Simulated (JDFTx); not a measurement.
Runs of JDFTx 1.7.0 (patched build) on GaP. Symmetry: F-43m, No. 216, cubic system. Conventional cell: a = 5.451 Å, b = 5.451 Å, c = 5.451 Å, α = 90.00°, β = 90.00°, γ = 90.00°. Ga (site symmetry -43m) is surrounded by 4 P at 2.36 Å. P (site symmetry -43m) has 4 Ga at 2.36 Å as nearest neighbours. 

```csv
task,level,potentials or basis,cell,k mesh,max SCF steps,SCF threshold on the energy,solver of the electrons,further solve for the empty bands,local potential set to -Z/r beyond,mesh quality,gap on the mesh (eV),pressure (GPa)
single point,r2SCAN,SG15-PBE-1.2,as given,8 × 8 × 8,100,1e-09 Ha,scf,yes,-,not flagged,(b),-1.6
single point,r2SCAN,SG15-PBE-1.2 with smoothed tails,as given,4 × 4 × 4,100,1e-09 Ha,scf,yes,6 bohr,coarse,(a),-1.2
relaxation of the atoms,PBEsol,PseudoDojo-SR-PBEsol-0.4.1-standard,atoms relaxed from: relaxed cell strained by 0.01 in Voigt component 1,6 × 6 × 6,100,1e-10 Ha,scf,no,-,not flagged,1.48,-0.8
relaxation of cell and atoms,PBEsol,PseudoDojo-SR-PBEsol-0.4.1-standard,relaxed,6 × 6 × 6,100,1e-10 Ha,scf,no,-,not flagged,1.50,0.0
relaxation of the atoms,PBEsol,PseudoDojo-SR-PBEsol-0.4.1-standard,atoms relaxed from: relaxed cell strained by 0.01 in Voigt component 4,6 × 6 × 6,100,1e-10 Ha,scf,no,-,not flagged,1.43,0.0
single point,PBEsol,SG15-PBE-1.2 with smoothed tails,as given,4 × 4 × 4,100,1e-09 Ha,scf,yes,6 bohr,coarse,1.46,0.2
```

Alike in all rows: no spin polarisation; cutoff (eV) 1088; smearing fermi-dirac 0.05 eV.

Q: Estimate the missing entries.

A: (a) 1.83; (b) 1.85.

Caveats: some runs use coarse meshes; the potentials were made for another functional, which shifts forces and pressure (some runs); the relaxation stopped at its first step, so nothing moved (some runs); the empty levels aren't tightly converged (some runs).

A k mesh can miss the band edges, and the runs leave out spin-orbit coupling on Ga.

Runs at the PBE level aren't shown here.

Wall time of the runs with 2 atoms in the input: PBEsol single point, 47 s; r2SCAN single point (2 runs), 1.7 to 3.7 min each; PBEsol cell relaxation, 2.9 min; PBEsol relaxation (2 runs), 1.7 to 5.2 min each. They ran on one thread of various Intel Xeon processors. Launch command: `jdftx -c 1 -i GaP.in -o GaP.out`. The times give a sense of scale, and aren't a controlled comparison. The hosts were shared with other jobs.
